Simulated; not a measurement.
# InPt3: one crystal by all-electron and frozen-core methods

The same cell of InPt3 is computed with all-electron LAPW, PAW with frozen cores and datasets made for this crystal, to set the results side by side.

Program: an electronic-structure code. Level of theory: DFT r²SCAN, scalar-relativistic. These are calculated values, not measurements.

### Step 1. Starting point

The structure is cubic, space group Pm-3m (No. 221). The conventional cell has a = 4.019 Å, b = 4.019 Å, c = 4.019 Å, α = 90.00°, β = 90.00°, γ = 90.00°. Around In (site symmetry m-3m) lie 12 Pt at 2.84 Å. Pt (site symmetry 4/mmm) is surrounded by 4 In at 2.84 Å and 8 Pt at 2.84 Å.

Coordinates:

```xyz
4
Lattice="4.0186 0.0000 0.0000 0.0000 4.0186 0.0000 0.0000 0.0000 4.0186" Properties=species:S:1:pos:R:3 pbc="T T T"
In    0.0000    0.0000    0.0000
Pt    0.0000    2.0093    2.0093
Pt    2.0093    0.0000    2.0093
Pt    2.0093    2.0093    0.0000
```

Structure from a Materials Project entry, not relaxed further.

Atoms are numbered in the order of the input: In1, Pt2, Pt3, Pt4.

### Step 2. All-electron LAPW

Contents of input.yaml:

```yaml
crystal:
  lattice:
    - [4.0186120833, 0.0, 0.0]
    - [0.0, 4.0186120833, 0.0]
    - [0.0, 0.0, 4.0186120833]
  atoms:
    - { symbol: In, position: [0.0, 0.0, 0.0] }
    - { symbol: Pt, position: [0.0, 0.5, 0.5] }
    - { symbol: Pt, position: [0.5, 0.0, 0.5] }
    - { symbol: Pt, position: [0.5, 0.5, 0.0] }
kpoints:
  mp_grid: { grid: [10, 10, 10] }
  band_path:
    path:
      - [0.0, 0.0, 0.0]
      - [0.0, 0.5, 0.0]
      - [0.5, 0.5, 0.0]
      - [0.0, 0.0, 0.0]
      - [0.5, 0.5, 0.5]
      - [0.0, 0.5, 0.0]
      - [0.5, 0.5, 0.5]
      - [0.5, 0.5, 0.0]
    npoints: 8
scf:
  occupations: { method: fermi_dirac, width: 0.08 }
hamiltonian:
  xc: r2scan
  pseudopotentials: { kind: all_electron, lapw: { basis_error: 0.001 } }
output:
  forces: true
  stress: true
  eigenvalues: true
  populations: true
  dos: { projected: true, de: 0.2, e_range: [-14, 8] }
```

Launch:

```console
dft run input.yaml --threads 1 --pin off --max-ram 4096MiB --backend cpu --events-out ev --progress --plain --runs-dir out
```

### Step 3. PAW with frozen cores

Changes to input.yaml since step 2:

```diff
@@ -27,3 +27,3 @@
   xc: r2scan
-  pseudopotentials: { kind: all_electron, lapw: { basis_error: 0.001 } }
+  pseudopotentials: { kind: paw }
 output:
@@ -32,3 +32,9 @@
   eigenvalues: true
+  efg: { contact_densities: true }
   populations: true
+  bader: true
   dos: { projected: true, de: 0.2, e_range: [-14, 8] }
+  write_density: true
+  write_potential: true
+  elf: true
+  volumetric_format: npy
```

### Step 4. Datasets made for this crystal

Changes to input.yaml since step 3:

```diff
@@ -27,3 +27,3 @@
   xc: r2scan
-  pseudopotentials: { kind: paw }
+  pseudopotentials: { kind: all_electron, datasets: crystal }
 output:
@@ -33,8 +33 @@
   efg: { contact_densities: true }
-  populations: true
-  bader: true
-  dos: { projected: true, de: 0.2, e_range: [-14, 8] }
-  write_density: true
-  write_potential: true
-  elf: true
-  volumetric_format: npy
```

(Steps that only read results are left out.)

What does the calculation give? Wanted: pressure; gap; Bader charges.

The runs gave:

| quantity | value |
| --- | --- |
| pressure | LAPW -0.57, PAW -0.61, crystal datasets -0.58 GPa |
| gap (LAPW) | none |
| Bader charges (PAW) | In1 +1.15, Pt2 -0.38 e |

In words: The pressure of -0.6 GPa pushes the cell to shrink, with the atoms held in place. The count of 147 electrons in bands leaves a band partly filled, so there is no gap. Within 0.3 eV of the Fermi level the largest projected share is Pt 5d (86 %). The projection holds only the free atom's occupied shells (In 5s, In 5p, Pt 6s, Pt 5d in this range). The field gradient at Pt2, the largest by crystal datasets, is -9.42 by PAW and -10.04 by crystal datasets (10²¹ V/m²); frozen cores can miss part of the core's response. No spin–orbit coupling: at heavy atoms the gradients can be off by tens of per cent for that reason. In pressure, PAW differs from LAPW by -0.04 GPa. The price, with the outputs that each input asks for: 93 s for LAPW against 30 s for PAW, about 3 to one. Spin-orbit coupling is left out, though the cell holds Pt; in elements this heavy it can shift bands and gaps by tenths of an eV.

Run times: 3 timed runs behind this (inputs of 4 atoms) took 30 to 93 s of wall time each, on one thread (processor not recorded). The program was a development build.
